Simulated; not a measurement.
# HgS (Fm-3m): a series of runs

One crystal, HgS, is run at these levels: LDA, revPBE; tasks: band structure.

Program: an electronic-structure code. These are calculated values, not measurements. Logs are shortened: lines on timing, memory, paths and dates and some standing lists are left out, and cuts for length are marked.

### Step 1. The crystal as given

Symmetry: Fm-3m, No. 225, cubic system. Conventional cell: a = 5.582 Å, b = 5.582 Å, c = 5.582 Å, α = 90.00°, β = 90.00°, γ = 90.00°. Hg (site symmetry m-3m) has 6 S at 2.79 Å as nearest neighbours. S (site symmetry m-3m) has 6 Hg at 2.79 Å as nearest neighbours.

Measurements of this composition are mostly on another form, of space group No. 152.

### Step 2. Band structure, LDA

Contents of input.yaml:

```yaml
crystal:
  lattice:
    - [0.0, 2.790765, 2.790765]
    - [2.790765, 0.0, 2.790765]
    - [2.790765, 2.790765, 0.0]
  atoms:
    - { symbol: Hg, position: [0.0, 0.0, 0.0] }
    - { symbol: S, position: [0.5, 0.5, 0.5] }
kpoints:
  mp_grid: { grid: [8, 8, 8] }
  band_path:
    path:
      - [0.0, 0.0, 0.0]
      - [0.5, 0.0, 0.5]
      - [0.5, 0.25, 0.75]
      - [0.375, 0.375, 0.75]
      - [0.0, 0.0, 0.0]
      - [0.5, 0.5, 0.5]
      - [0.625, 0.25, 0.625]
      - [0.5, 0.25, 0.75]
    npoints: 8
scf:
  occupations: { method: fermi_dirac, width: 0.05 }
hamiltonian:
  xc: lda
  pseudopotentials: { kind: all_electron, lapw: { basis_error: 0.001 } }
output:
  forces: true
  stress: true
  eigenvalues: true
```

Potentials or basis: all-electron LAPW, scalar-relativistic.

The run is started by

```
$ dft run input.yaml --threads 1 --pin off --max-ram 3072MiB --backend cpu --events-out ev --progress --plain --runs-dir out
```

The log of the run:

```text
Warning: RAYON_NUM_THREADS=1 ignored (pool sized by the plan → 1); use --threads N
LAPW: plane waves up to 7.292 Å⁻¹, error target 1.0e-3 eV per atom; small_component_spin mean_spin; S in spheres of 1.216 Å, 14 of its electrons in bands, Dirac shells []; Hg in spheres of 1.574 Å, 34 of its electrons in bands, Dirac shells [] (how accurate: hamiltonian.pseudopotentials.lapw.basis_error, Limitations)
Engine: dft, aarch64-unknown-linux-gnu
Pseudopotentials: kind: all_electron
Pseudopotential: Hg, LAPW, valence charge 34, lapw/all_electron/scalar/gaussian/Hg, Koelling and Harmon's equation, gaussian nucleus
Pseudopotential: S, LAPW, valence charge 14, lapw/all_electron/scalar/gaussian/S, Koelling and Harmon's equation, gaussian nucleus
Functional definition: SPW92
  exchange = slater_x
  correlation = pw_c
Crystal: 2 atoms, lattice volume = 43.471 Å³
Basis set: ecut = 202.5954980015989 eV, 283 PW (Γ), exchange–correlation at level 2
Bands: 29, of which v1, the nominal top of the filled ones, is band 24 counted from 1 (23 counted from 0)
Symmetry: 48 space group operations
Space group: Fm-3m (ITA 225), of the structure as read, at distance tolerance 3.5e-5 Å
k-points: 29 of 512
Non-local potential: Hg, projectors of the file, none
Non-local potential: S, projectors of the file, none
Initial density: superposition of atomic densities (chi_scale 0.1, normalization cell, long waves kept (reshape's long-wave potential 0.00 eV rms))
Initial wavefunctions: plane waves of lowest kinetic energy (no species holds an atomic orbital)
Functional: x = slater, c = lda
iter 1 solved again at ethr=1.70e-3 eV; its pass at ethr=1.00e-1 eV (dr2=8.17e-1 eV) is discarded
SCF iter   1: F=—  HF=-544369.725570 eV  |F-HF|=—  |Δ(HF+E_count)|=         —  Δρ=3.07e-2  dr2=8.18e-1  ethr=1.70e-3  ⟨swp⟩=2.0  Hψ=5271  notcnv=0
preconditioner: auto → LDOS  [metal: Δε(μ)=0.072 eV  Ē_g=11.670 eV  σ=0.050 eV  W_gap=0.35  n_scr=14 (ndim 8)  ℏωp=23.9 eV  f_vac=0.076  D(μ)=1.11/eV (n_scr^D=8)  β→1.0]
iter 2 solved again at ethr=1.17e-4 eV; its pass at ethr=1.70e-3 eV (dr2=5.60e-2 eV) is discarded
SCF iter   2: F=—  HF=-544369.341192 eV  |F-HF|=—  |Δ(HF+E_count)|=   3.84e-1  Δρ=8.57e-3  dr2=5.60e-2  ethr=1.17e-4  ⟨swp⟩=2.0  Hψ=4333  notcnv=0
SCF iter   3: F=—  HF=-544369.306210 eV  |F-HF|=—  |Δ(HF+E_count)|=   3.50e-2  Δρ=1.63e-3  dr2=2.18e-3  ethr=1.17e-4  ⟨swp⟩=2.0  Hψ=2570  notcnv=0
SCF iter   4: F=—  HF=-544369.305319 eV  |F-HF|=—  |Δ(HF+E_count)|=   8.90e-4  Δρ=1.96e-4  dr2=2.43e-5  ethr=4.55e-6  ⟨swp⟩=2.0  Hψ=2443  notcnv=0  defer=1
SCF iter   5: F=—  HF=-544369.305239 eV  |F-HF|=—  |Δ(HF+E_count)|=   8.06e-5  Δρ=5.33e-5  dr2=6.59e-7  ethr=5.06e-8  ⟨swp⟩=3.0  Hψ=2523  notcnv=0
SCF iter   6: F=—  HF=-544369.305237 eV  |F-HF|=—  |Δ(HF+E_count)|=   1.99e-6  Δρ=1.98e-5  dr2=5.95e-8  ethr=1.37e-9  ⟨swp⟩=2.0  Hψ=2441  notcnv=0
SCF iter   7: F=-544369.305236 eV  HF=-544369.305236 eV  |F-HF|=5.94e-9  |Δ(HF+E_count)|=   2.37e-7  Δρ=5.34e-6  dr2=4.48e-9  ethr=1.24e-10  ⟨swp⟩=2.0  Hψ=2441  notcnv=0
SCF 1 converged in 7 iterations: F = -544369.305236 eV  dr2 = 4.48e-9
NSCF: frozen V_eff on 57 k-points
SCF converged after 7 iterations
Free energy (F): -544369.305236 eV
Harris-Foulkes:  -544369.305236 eV  (|F-HF|=5.94e-9)
Internal energy: -544369.296225 eV  (E = F + TS)
E sigma→0 (E₀):  -544369.300731 eV
Entropy (-TS):   -0.009012 eV (-4.506 meV/atom)
Fermi energy:    12.068023 eV
--- Per-component energies (eV) ---
  E_band       = -2728.024267
  E_kinetic    = 621087.272329
  E_xc         = -10505.538184
  E_electrostatic = -1154951.030370  (all electrons and nuclei)
  E_smearing   = -0.009012  (= −TS)
  E_closure    = 0.000000  (closes the sum)
  E_atoms      = -544363.586948  (free atoms, spherical and without spin; not in F)
  Σ components = -544369.305236   (vs F -544369.305236, Δ=0.00e0)
  Basis errors (estimates in eV, not in F): energy 3.3e-4 per atom: plane waves 3.2e-4 (1.8e-4 summed), levels above the bands 3.0e-90, relativity 8.5e-9, radial functions 1.2e-5, core shells 2.0e-7; eigenvalues (radial functions only) 7.6e-6; not estimated: angular momenta, meshes, grids; target (lapw.basis_error) 1.0e-3; muffin-tin radii S 1.216 Å, Hg 1.574 Å
--- Forces (eV/Å), atoms counted from 1 ---
  atom   1  Hg    -0.00000000     0.00000000     0.00000000
  atom   2  S      0.00000000    -0.00000000     0.00000000
  max |Σ_I F_I| component: 2.27e-30 eV/Å
--- Stress (GPa, compression-positive) ---
       -7.139765      -0.000000      -0.000000
       -0.000000      -7.139765      -0.000000
       -0.000000      -0.000000      -7.139765
  P = ⅓ Tr σ = -7.1398 GPa (-71.398 kbar)
--- Band table (eV; the first three rows and the last of 29) ---
  k-point 0: bands = ["-192.3210", "-138.0318", "-138.0318", "-138.0318", "-102.2102", "-80.2386", "-80.2362", "-80.2362", "-80.2362", "-80.2343", "-80.2343", "-80.2343", "-50.5318", "-50.5318", "-50.5318", "-1.0837", "5.8771", "5.8771", "5.8785", "5.8785", "5.8785", "10.8193", "10.8193", "10.8193", "10.9882", "21.5255", "21.5255", "21.5255", "22.5781"]
  k-point 1: bands = ["-192.3210", "-138.0318", "-138.0318", "-138.0318", "-102.2102", "-80.2386", "-80.2362", "-80.2362", "-80.2362", "-80.2343", "-80.2343", "-80.2343", "-50.5321", "-50.5319", "-50.5319", "-0.9491", "5.7813", "5.7813", "5.8383", "5.9245", "5.9245", "9.2707", "11.0076", "11.0076", "12.5988", "19.8298", "20.8157", "20.8157", "22.2977"]
  k-point 2: bands = ["-192.3210", "-138.0318", "-138.0318", "-138.0318", "-102.2102", "-80.2386", "-80.2362", "-80.2362", "-80.2362", "-80.2343", "-80.2343", "-80.2343", "-50.5327", "-50.5320", "-50.5320", "-0.5871", "5.5697", "5.5697", "5.6456", "6.0390", "6.0390", "7.9824", "11.4670", "11.4670", "14.0739", "17.9633", "19.2132", "19.2132", "22.3217"]
  k-point 28: bands = ["-192.3210", "-138.0318", "-138.0318", "-138.0318", "-102.2102", "-80.2386", "-80.2362", "-80.2362", "-80.2362", "-80.2343", "-80.2343", "-80.2343", "-50.5330", "-50.5330", "-50.5325", "0.0149", "5.4981", "5.8114", "5.8114", "6.3170", "6.7004", "8.3649", "8.7993", "8.7993", "14.1309", "18.1871", "19.2582", "19.2582", "24.2844"]
```

It took 7.9 s on 1 thread of Arm Neoverse V2, shared host; peak memory 0.28 GiB.

Results:

| Item | Value |
| --- | --- |
| Free energy | -544369.3052 eV |
| Pressure | -7.1 GPa |
| Band gap along the path | none (metal or under the smearing width) |

Levels at the corners of the path, in eV from the Fermi level:
| point | band 21 | band 22 | band 23 | band 24 | band 25 | band 26 | band 27 | band 28 |
| --- | --- | --- | --- | --- | --- | --- | --- | --- |
| Γ | -6.19 | -1.25 | -1.25 | -1.25 | -1.08 | 9.46 | 9.46 | 9.46 |
| X | -5.18 | -4.39 | -2.49 | -2.49 | -1.83 | 6.56 | 8.75 | 10.30 |
| W | -5.37 | -3.70 | -3.27 | -3.27 | 2.06 | 6.12 | 7.19 | 7.19 |
| K | -5.56 | -4.13 | -3.65 | -1.50 | 0.69 | 6.22 | 7.80 | 8.24 |
| Γ | -6.19 | -1.25 | -1.25 | -1.25 | -1.08 | 9.46 | 9.46 | 9.46 |
| L | -5.86 | -4.89 | 0.11 | 0.11 | 2.96 | 4.58 | 5.44 | 5.44 |
| U | -5.56 | -4.13 | -3.65 | -1.50 | 0.69 | 6.22 | 7.80 | 8.24 |
| W | -5.37 | -3.70 | -3.27 | -3.27 | 2.06 | 6.12 | 7.19 | 7.19 |

Caveat: spin-orbit coupling is left out, which moves the levels of the heavy elements.

### Step 3. Band structure, revPBE

Edit input.yaml of step 2 so:

```diff
@@ -24,3 +24,3 @@
 hamiltonian:
-  xc: lda
+  xc: revpbe
   pseudopotentials: { kind: all_electron, lapw: { basis_error: 0.001 } }
```

Potentials or basis: all-electron LAPW, scalar-relativistic.

The run is started by

```
$ dft run input.yaml --threads 1 --pin off --max-ram 3072MiB --backend cpu --events-out ev --progress --plain --runs-dir out
```

The log of the run:

```text
Warning: RAYON_NUM_THREADS=1 ignored (pool sized by the plan → 1); use --threads N
LAPW: plane waves up to 7.281 Å⁻¹, error target 1.0e-3 eV per atom; small_component_spin mean_spin; S in spheres of 1.215 Å, 14 of its electrons in bands, Dirac shells []; Hg in spheres of 1.576 Å, 34 of its electrons in bands, Dirac shells [] (how accurate: hamiltonian.pseudopotentials.lapw.basis_error, Limitations)
Engine: dft, aarch64-unknown-linux-gnu
Pseudopotentials: kind: all_electron
Pseudopotential: Hg, LAPW, valence charge 34, lapw/all_electron/scalar/gaussian/Hg, Koelling and Harmon's equation, gaussian nucleus
Pseudopotential: S, LAPW, valence charge 14, lapw/all_electron/scalar/gaussian/S, Koelling and Harmon's equation, gaussian nucleus
Functional definition: revPBE
  parameter kappa = 1.245
  parameter beta = 0.06672455060314922
  exchange = pbe_x(kappa = kappa, mu = beta*pi^2/3)
  correlation = pbe_c(beta = beta)
Crystal: 2 atoms, lattice volume = 43.471 Å³
Basis set: ecut = 201.97613066598888 eV, 283 PW (Γ), exchange–correlation at level 2
Bands: 29, of which v1, the nominal top of the filled ones, is band 24 counted from 1 (23 counted from 0)
Symmetry: 48 space group operations
Space group: Fm-3m (ITA 225), of the structure as read, at distance tolerance 3.5e-5 Å
k-points: 29 of 512
Non-local potential: Hg, projectors of the file, none
Non-local potential: S, projectors of the file, none
Initial density: superposition of atomic densities (chi_scale 0.1, normalization cell, long waves kept (reshape's long-wave potential 0.00 eV rms))
Initial wavefunctions: plane waves of lowest kinetic energy (no species holds an atomic orbital)
Functional: x = revpbe(κ = 1.245, μ = 0.2195149727645171), c = pbe(β = 0.06672455060314922)
iter 1 solved again at ethr=2.36e-3 eV; its pass at ethr=1.00e-1 eV (dr2=1.13e0 eV) is discarded
SCF iter   1: F=—  HF=-544705.769446 eV  |F-HF|=—  |Δ(HF+E_count)|=         —  Δρ=3.59e-2  dr2=1.14e0  ethr=2.36e-3  ⟨swp⟩=2.1  Hψ=5272  notcnv=0
preconditioner: auto → LDOS  [metal: Δε(μ)=0.072 eV  Ē_g=11.834 eV  σ=0.050 eV  W_gap=0.33  n_scr=14 (ndim 8)  ℏωp=23.9 eV  f_vac=0.079  D(μ)=1.06/eV (n_scr^D=8)  β→1.0]
iter 2 solved again at ethr=1.21e-4 eV; its pass at ethr=2.36e-3 eV (dr2=5.79e-2 eV) is discarded
SCF iter   2: F=—  HF=-544705.312248 eV  |F-HF|=—  |Δ(HF+E_count)|=   4.57e-1  Δρ=8.70e-3  dr2=5.78e-2  ethr=1.21e-4  ⟨swp⟩=2.0  Hψ=4356  notcnv=0
SCF iter   3: F=—  HF=-544705.303428 eV  |F-HF|=—  |Δ(HF+E_count)|=         —  Δρ=7.28e-4  dr2=3.49e-4  ethr=1.21e-4  ⟨swp⟩=2.0  Hψ=2579  notcnv=0
the basis was enlarged: its passes take 44.5 KiB over the memory plan, 1 of 1 planned eigensolver slots
SCF iter   4: F=—  HF=-544705.303278 eV  |F-HF|=—  |Δ(HF+E_count)|=   1.51e-4  Δρ=2.74e-4  dr2=5.27e-5  ethr=7.28e-7  ⟨swp⟩=2.1  Hψ=2444  notcnv=0
SCF iter   5: F=—  HF=-544705.302825 eV  |F-HF|=—  |Δ(HF+E_count)|=   4.52e-4  Δρ=1.05e-4  dr2=3.97e-6  ethr=1.10e-7  ⟨swp⟩=2.0  Hψ=2441  notcnv=0
SCF iter   6: F=—  HF=-544705.302832 eV  |F-HF|=—  |Δ(HF+E_count)|=   7.06e-6  Δρ=2.46e-5  dr2=1.98e-7  ethr=8.27e-9  ⟨swp⟩=3.0  Hψ=2570  notcnv=0
SCF iter   7: F=-544705.302833 eV  HF=-544705.302833 eV  |F-HF|=9.66e-9  |Δ(HF+E_count)|=   3.37e-7  Δρ=3.77e-6  dr2=2.92e-9  ethr=4.12e-10  ⟨swp⟩=3.0  Hψ=2582  notcnv=0
SCF 1 converged in 7 iterations: F = -544705.302833 eV  dr2 = 2.92e-9
NSCF: frozen V_eff on 57 k-points
SCF converged after 7 iterations
Free energy (F): -544705.302833 eV
Harris-Foulkes:  -544705.302833 eV  (|F-HF|=9.66e-9)
Internal energy: -544705.293947 eV  (E = F + TS)
E sigma→0 (E₀):  -544705.298390 eV
Entropy (-TS):   -0.008886 eV (-4.443 meV/atom)
Fermi energy:    12.409082 eV
--- Per-component energies (eV) ---
  E_band       = -2707.903772
  E_kinetic    = 621660.675134
  E_xc         = -10846.202168
  E_electrostatic = -1155519.766913  (all electrons and nuclei)
  E_smearing   = -0.008886  (= −TS)
  E_closure    = 0.000000  (closes the sum)
  E_atoms      = -544701.787871  (free atoms, spherical and without spin; not in F)
  Σ components = -544705.302833   (vs F -544705.302833, Δ=0.00e0)
  Basis errors (estimates in eV, not in F): energy 3.8e-4 per atom: plane waves 3.4e-4 (1.9e-4 summed), levels above the bands 1.1e-91, relativity 1.1e-7, radial functions 3.9e-5, core shells 1.9e-7; eigenvalues (radial functions only) 6.7e-6; not estimated: angular momenta, meshes, grids; target (lapw.basis_error) 1.0e-3; muffin-tin radii S 1.215 Å, Hg 1.576 Å
--- Forces (eV/Å), atoms counted from 1 ---
  atom   1  Hg    -0.00000000     0.00000000     0.00000000
  atom   2  S      0.00000000    -0.00000000     0.00000000
  max |Σ_I F_I| component: 2.51e-30 eV/Å
--- Stress (GPa, compression-positive) ---
        1.185174       0.000000      -0.000000
        0.000000       1.185174       0.000000
       -0.000000       0.000000       1.185174
  P = ⅓ Tr σ = 1.1852 GPa (11.852 kbar)
--- Band table (eV; the first three rows and the last of 29) ---
  k-point 0: bands = ["-193.0361", "-137.6678", "-137.6678", "-137.6678", "-101.6529", "-79.5917", "-79.5893", "-79.5893", "-79.5893", "-79.5874", "-79.5874", "-79.5874", "-50.1422", "-50.1422", "-50.1422", "-0.7257", "6.2460", "6.2460", "6.2460", "6.2513", "6.2513", "11.1747", "11.1747", "11.1747", "11.6063", "21.9837", "21.9837", "21.9837", "23.3398"]
  k-point 1: bands = ["-193.0361", "-137.6678", "-137.6678", "-137.6678", "-101.6529", "-79.5917", "-79.5893", "-79.5893", "-79.5893", "-79.5874", "-79.5874", "-79.5874", "-50.1424", "-50.1422", "-50.1422", "-0.5950", "6.1552", "6.1552", "6.2083", "6.2913", "6.2913", "9.7389", "11.3613", "11.3613", "13.1098", "20.3994", "21.3484", "21.3484", "22.7909"]
  k-point 2: bands = ["-193.0361", "-137.6678", "-137.6678", "-137.6678", "-101.6529", "-79.5917", "-79.5893", "-79.5893", "-79.5893", "-79.5874", "-79.5874", "-79.5874", "-50.1430", "-50.1423", "-50.1423", "-0.2450", "5.9448", "5.9448", "6.0311", "6.4016", "6.4016", "8.4446", "11.8159", "11.8159", "14.6057", "18.5566", "19.7631", "19.7631", "22.9900"]
  k-point 28: bands = ["-193.0361", "-137.6678", "-137.6678", "-137.6678", "-101.6529", "-79.5917", "-79.5893", "-79.5893", "-79.5893", "-79.5874", "-79.5874", "-79.5874", "-50.1433", "-50.1433", "-50.1429", "0.3259", "5.8793", "6.1902", "6.1902", "6.6680", "7.0595", "8.8695", "9.2122", "9.2122", "14.5810", "18.7878", "19.8320", "19.8320", "24.8602"]
```

Run time: 8.1 s. Hardware: 1 thread of Arm Neoverse V2, shared host; peak memory 0.29 GiB.

Results:

```yaml
Free_energy: -544705.3028 eV
Pressure: 1.2 GPa
Band_gap_along_the_path: none (metal or under the smearing width)
```

Levels at the corners of the path, in eV from the Fermi level:
| point | band 21 | band 22 | band 23 | band 24 | band 25 | band 26 | band 27 | band 28 |
| --- | --- | --- | --- | --- | --- | --- | --- | --- |
| Γ | -6.16 | -1.23 | -1.23 | -1.23 | -0.80 | 9.57 | 9.57 | 9.57 |
| X | -5.17 | -4.28 | -2.43 | -2.43 | -1.56 | 6.77 | 9.05 | 10.59 |
| W | -5.35 | -3.54 | -3.20 | -3.20 | 2.17 | 6.38 | 7.42 | 7.42 |
| K | -5.54 | -3.99 | -3.57 | -1.46 | 0.87 | 6.45 | 8.06 | 8.46 |
| Γ | -6.16 | -1.23 | -1.23 | -1.23 | -0.80 | 9.57 | 9.57 | 9.57 |
| L | -5.84 | -4.81 | 0.11 | 0.11 | 3.27 | 4.76 | 5.66 | 5.66 |
| U | -5.54 | -3.99 | -3.57 | -1.46 | 0.87 | 6.45 | 8.06 | 8.46 |
| W | -5.35 | -3.54 | -3.20 | -3.20 | 2.17 | 6.38 | 7.42 | 7.42 |

Caveat: spin-orbit coupling is left out, which moves the levels of the heavy elements.
